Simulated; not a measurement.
Deforming ScPt

```yaml
crystal:
  lattice:
    - [3.27000, 0.00000, 0.00000]
    - [0.00000, 3.27000, 0.00000]
    - [0.00000, 0.00000, 3.27000]
  atoms:
    - { symbol: Sc, position: [0.50000, 0.50000, 0.50000] }
    - { symbol: Pt, position: [0.00000, 0.00000, 0.00000] }
```

Atom numbers follow the list: Sc1, Pt2.

The cell is COD entry 1537628, as deposited and not checked against the literature; nothing was relaxed.

Spin polarisation is left out, and whether a magnetic state lies lower isn't shown here.

No spin–orbit coupling, which matters for the heavy atoms here.

Method: DFT, PBE, all-electron LAPW, scalar-relativistic.

The runs use a Γ-centred 10×10×10 k mesh, Fermi–Dirac smearing of 0.05 eV, basis error target 0.25 meV/atom, no spin polarisation.

The unchanged cell is at 4.69 GPa.

In a metal, stresses and small energies carry noise from the k mesh.

x, y and z are the Cartesian axes of the cell as listed; fractional coordinates follow a strain, and an engineering shear is twice the off-diagonal strain component.

With xy engineering shear strain of -2 %: energy change +1 meV/atom; stress change (xx, yy, zz, yz, xz, xy) 0.04, 0.04, 0.06, 0.00, 0.00, 1.14 GPa, compression positive.

Question: With this change (equal xy, yz and zx engineering shear strains of +1 %), what becomes of the energy and stress?

Answer: Energy change under 1 meV/atom; stress change (xx, yy, zz, yz, xz, xy) 0.04, 0.04, 0.04, -0.54, -0.54, -0.54 GPa, compression positive.

With atom 1 (Sc) moved by (0.0566, 0.0566, 0.0000) Å: energy change +6 meV/atom; stress change (xx, yy, zz, yz, xz, xy) 0.27, 0.27, 0.36, 0.00, 0.00, 0.18 GPa, compression positive; change of the force on Sc1 (-0.216, -0.216, 0.000) eV/Å.

Question: What force constant does this one finite step give for Sc1 along its displacement (all its periodic images move with it)?

Answer: k = −ΔF·u/|u|² = 3.81 eV/Å², so the force pulls the atom back.

Cost: 4 timed runs behind this (inputs of 2 atoms) needed 39 s to 2.2 min of wall time each, on one thread of Arm Neoverse V1 (where recorded). Launch command of the longest: `dft run input.yaml --threads 1 --pin off --max-ram 2048MiB --backend cpu --events-out ev --progress --plain --runs-dir out`. Some hosts were shared with other jobs. The program was a development build.
